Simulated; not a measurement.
## ZrB: one input, then a changed one

The geometry is COD entry 9008776, unchecked; take it as a test cell. The listed cell was then made from it by scaling, straining or moving an atom.

First run: DFT, r2SCAN, all-electron LAPW, scalar-relativistic.

Command: `dft run input.yaml --threads 1 --pin off --max-ram 2048MiB --backend cpu --events-out ev --progress --plain --runs-dir out` The run took 42 s on 1 thread of Arm Neoverse V2 (shared host).

```yaml
crystal:
  lattice:
    - [0.0, 2.3854164456, 2.3854164456]
    - [2.3854164456, 0.0, 2.3854164456]
    - [2.3854164456, 2.3854164456, 0.0]
  atoms:
    - { symbol: Zr, position: [0.0, 0.0, 0.0] }
    - { symbol: B, position: [0.5, 0.5, 0.5] }
kpoints:
  mp_grid: { grid: [12, 12, 12] }
scf:
  occupations: { method: fermi_dirac, width: 0.05 }
hamiltonian:
  xc: r2scan
  pseudopotentials: { kind: all_electron, lapw: { basis_error: 0.001 } }
output:
  forces: true
  stress: true
relax:
  f_tol: 0.005
  max_steps: 80
  cell: {}
```

Result: converged; relaxed volume 14.813 Å³/atom; 31 SCF iterations in all.

Spin polarisation is left out, and whether a magnetic state lies lower isn't shown here.

The input is then changed:

```diff
@@ -8,7 +8,8 @@
     - { symbol: B, position: [0.5, 0.5, 0.5] }
 kpoints:
-  mp_grid: { grid: [12, 12, 12] }
+  mp_grid: { grid: [4, 4, 4] }
 scf:
-  occupations: { method: fermi_dirac, width: 0.05 }
+  occupations: { method: cold, width: 0.005 }
+  n_extra_bands: 4
 hamiltonian:
   xc: r2scan
```

(1) What does the second run give?

Answers

(1) It converged; energy at zero smearing +49.4 meV/atom from the first run; relaxed volume 14.899 Å³/atom; 30 SCF iterations in all.
